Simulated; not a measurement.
## NbB2 (P6/mmm): electronic heat capacity and spin susceptibility from the density of states

Level of theory: DFT PBE, scalar-relativistic, plane waves, PAW.

Plane waves to 420 eV, a k mesh through Γ of 15×15×12 on the computed 3-atom cell and Gaussian smearing (0.10 eV); no spin polarisation.

Relaxed cell: P6/mmm, a = 3.108 Å, b = 3.108 Å, c = 3.329 Å, α = 90.00°, β = 90.00°, γ = 120.00°, 3 atoms in the primitive cell. Whether it is the stable form of this composition wasn't checked.

The density of states at the Fermi level is 1.061 states/eV in the cell of 3 atoms (1 formula unit; both spins, tetrahedra on a 23×23×18 mesh).

Problem. What Sommerfeld coefficient and Pauli susceptibility does this give?

Solution. Per formula unit N(E_F) = 1.061 states/eV. γ = (π²/3) k_B² N(E_F) N_A = 2.357 mJ/(mol K²) per state/eV, so γ = 2.5 mJ/(mol K²), a mole of formula units. χ_P = μ_B² N(E_F) N_A = 3.23×10⁻⁵ emu/mol per state/eV gives 3.4×10⁻⁵ emu/mol. This is the bare band result: a measured γ of the same phase is as a rule larger by a factor 1 + λ from phonons and spin fluctuations, the spin part of χ is larger by the Stoner factor, and a measured χ also holds orbital and core terms. N(E_F) at one energy is sensitive to the mesh where the density of states has sharp peaks.

Cost: 1 run of about 0.42 core-minutes, on Intel Xeon 6975P-C (Granite Rapids) (shared hosts).